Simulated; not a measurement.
CaHI:

```
I Ca H
1.0
     4.07100    0.00000    0.00000
     0.00000    4.07100    0.00000
     0.00000    0.00000    8.94100
I Ca H
2 2 2
Direct
  0.50000 0.00000 0.32500
  0.00000 0.50000 0.67500
  0.50000 0.00000 0.84000
  0.00000 0.50000 0.16000
  0.50000 0.50000 0.00000
  0.00000 0.00000 0.00000
```

Base run:

| Quantity | Value |
| --- | --- |
| Program | unnamed code |
| Functional | r2SCAN |
| Potentials or basis | all-electron LAPW, scalar-relativistic |
| Cutoff | 140 eV (chosen from the basis error) |
| Basis error allowed | 0.002 eV/atom |
| k mesh | 7 × 7 × 3 |
| Occupations | fermi-dirac, width 0.05 eV |
| Spin | no spin polarisation |

Its results: band gap on the k mesh 3.85 eV, indirect (least direct gap 3.86 eV); pressure -1.4 GPa; largest force 0.923 eV/Å.

Task: The run is repeated on the same cell with these changes: functional from r2SCAN to PBEsol. What comes out?

Result: Band gap on the k mesh 3.25 eV, indirect (least direct gap 3.28 eV); pressure -2.8 GPa; largest force 0.855 eV/Å.

r2SCAN gives the wider gap, since meta-GGAs in the generalised Kohn-Sham scheme recover part of the derivative discontinuity.

Caveats: spin-orbit coupling is left out, which moves the levels of the heavy elements.

Wall-clock times with 6 atoms in the input: PBEsol band structure, 19 s; r2SCAN band structure, 21 s. They ran on 4 threads of Intel Xeon at 2.5 GHz (Skylake/Cascade Lake). This isn't a like-for-like benchmark. The hosts were shared with other jobs. The program was a development build.
